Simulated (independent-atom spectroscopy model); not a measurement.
## Photoelectron survey of Mn₅C₂

Material: Mn₅C₂, density 7.338 g/cm³ (from a cell in the Crystallography Open Database). Simulated survey. Each area is atoms × Dirac-Hartree-Slater cross section × dipole angular factor (unpolarised light) × TPP-2M mean free path, with flat transmission and tabulated elemental binding energies, so there are no chemical shifts. The TPP-2M gap parameter is set to 0, which shortens the paths if the solid is an insulator. Listed are full shells bound by more than 14 eV, with kinetic energy above 150 eV and area above 1 % of the strongest (a doublet is listed only if both partners pass the cuts on binding and kinetic energy, and then whole if its stronger partner passes 1 %); Auger lines and the 2s levels of N, O and F are left out, and shallow levels are bands in real solids.

Conditions: photon energy 1486.7 eV, 54.7° between source and analyser.

Peaks as binding energy (eV) (assignment, relative intensity): 47.2 (Mn 3p, 23.6), 82.3 (Mn 3s, 11.0), 284.2 (C 1s, 5.8), 638.7 (Mn 2p3/2, 100.0), 649.9 (Mn 2p1/2, 51.3), 769.1 (Mn 2s, 42.5).

Question: How do the shares of the listed intensity compare with the atomic fractions?

Answer: Mn: 97.5 % of the intensity, 71.4 % of the atoms; C: 2.5 % of the intensity, 28.6 % of the atoms. Subshell cross sections and mean free paths differ from peak to peak.
